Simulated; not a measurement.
A run of the program:

Contents of input.yaml:

```yaml
crystal:
  lattice:
    - [4.233169, 0.0, 0.0]
    - [0.0, 4.233169, 0.0]
    - [0.0, 0.0, 2.693495]
  atoms:
    - { symbol: Si, position: [0.0, 0.0, 0.0] }
    - { symbol: Si, position: [0.5, 0.5, 0.5] }
    - { symbol: O, position: [0.806839, 0.193161, 0.5] }
    - { symbol: O, position: [0.306839, 0.306839, 0.0] }
    - { symbol: O, position: [0.193161, 0.806839, 0.5] }
    - { symbol: O, position: [0.693161, 0.693161, 0.0] }
hamiltonian:
  xc: r2scan
  pseudopotentials: { kind: paw }
kpoints:
  mp_grid: { grid: [6, 6, 10] }
scf:
  occupations: { method: fermi_dirac, width: 0.05 }
  n_extra_bands: 15
output:
  forces: true
  stress: true
  eigenvalues: true
  dos: { projected: true, de: 0.05, nscf_kmesh: { grid: [9, 9, 15] } }
  write_density: true
  write_potential: true
  elf: true
  volumetric_format: npy
```

Potentials or basis: built-in PAW.

Run with:

```bash
$ dft run input.yaml --threads 2 --pin off --max-ram 5632MiB --backend cpu --events-out ev --progress --plain --runs-dir out
```

Hardware: 2 threads of Intel(R) Xeon(R) Platinum 8488C (Sapphire Rapids) (shared host).

Q: How long does it take, and how much memory?

A: Wall time 13 s on 2 threads of Intel(R) Xeon(R) Platinum 8488C (Sapphire Rapids), on a shared host, peak memory 0.52 GiB. Counts: scf iterations 7, plane waves 1217, k points 60, bands 31.
